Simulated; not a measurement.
Bi:

```
Bi
1.0
     2.26750    1.30914    3.93800
    -2.26750    1.30914    3.93800
     0.00000   -2.61828    3.93800
Bi
2
Direct
  0.76600 0.76600 0.76600
  0.23400 0.23400 0.23400
```

Base run:

- Program: an electronic-structure code
- Functional: PBE
- Potentials or basis: all-electron LAPW, scalar-relativistic
- Cutoff: 214 eV (chosen from the basis error)
- Basis error allowed: 0.001 eV/atom
- k mesh: 7 × 7 × 7
- Occupations: fermi-dirac, width 0.05 eV
- Spin: no spin polarisation

Its results: pressure 2.1 GPa; largest force 0.201 eV/Å.

Task: After a change of settings the same cell gave: pressure -0.3 GPa; largest force 0.131 eV/Å. Which change was it?
A. functional from PBE to LDA
B. functional from PBE to r2SCAN
C. functional from PBE to PBEsol

Result: C.

PBEsol binds more tightly than PBE, so the same cell stands under less pressure.

Cost: 4 timed runs behind this (inputs of 2 atoms) took 29 to 32 s of wall time each, on one thread of Arm Neoverse V1. The hosts were shared with other jobs. The program was a development build.
